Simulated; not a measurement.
# CaWO4: Electric field gradients

The cell is a COD entry, its atoms then relaxed with r2SCAN in this cell.

```cif
data_CaWO4
_symmetry_space_group_name_H-M 'I4_1/a:1'
_symmetry_Int_Tables_number 88
_cell_length_a 5.2429
_cell_length_b 5.2429
_cell_length_c 11.3737
_cell_angle_alpha 90.000
_cell_angle_beta 90.000
_cell_angle_gamma 90.000
loop_
_atom_site_label
_atom_site_type_symbol
_atom_site_symmetry_multiplicity
_atom_site_Wyckoff_symbol
_atom_site_fract_x
_atom_site_fract_y
_atom_site_fract_z
Ca Ca 4 b 0.5000 0.0000 0.2500
W W 4 a 0.0000 0.5000 0.2500
O O 16 f 0.1525 0.2584 0.3359
```

One atom of each set is listed; the run and its k-mesh use a cell of 12 atoms with edges of 6.79, 6.79, 6.79 Å.

Computed with an electronic-structure code: DFT, r2SCAN, plane waves and PAW, scalar-relativistic, 500 eV cutoff, Γ-centred 7×7×7 k-points, Fermi–Dirac smearing 0.01 eV.

V_zz is the principal component of the electric field gradient with the largest magnitude, η = (V_xx − V_yy)/V_zz and C_Q = eQV_zz/h.

43Ca: I = 7/2, Q = -40.80 mb; O-17: I = 5/2, Q = -25.58 mb. Nuclear quadrupole moments: year-2017 set (Pyykkö).

```csv
site,atoms,first shell,"V_xx, V_yy, V_zz (10²¹ V/m²)",η,C_Q (MHz)
Ca,2,8 O at 2.44–2.47 Å,"0.65, 0.65, -1.31",0.00,1.29
W,2,4 O at 1.79 Å; also 4 O at 2.90 Å,"-7.58, -7.58, 15.15",0.00,–
O,8,"1 W at 1.79 Å; also 2 Ca at 2.44–2.47 Å, 1 W at 2.90 Å","-0.63, -1.77, 2.40",0.47,-1.48
```

An axis of threefold or higher order runs through Ca and W, so V_zz lies along it and η is zero. At O V_zz points along its bond to W (within 8°).

W has no stable isotope with a ground-state quadrupole moment in the table, so no C_Q is given.

Without spin–orbit coupling the gradients at and beside W can be off by some per cent, at some sites by more.

Time and hardware: the run behind this (12 atoms in its input) needed 6.6 min of wall time on one thread of Arm Neoverse N1, with a peak memory of 1.4 GiB. Command: `dft run input.yaml --threads 1 --pin off --max-ram 3072MiB --backend cpu --events-out ev --progress --plain --runs-dir out`. The host was shared, and the program was a development build.
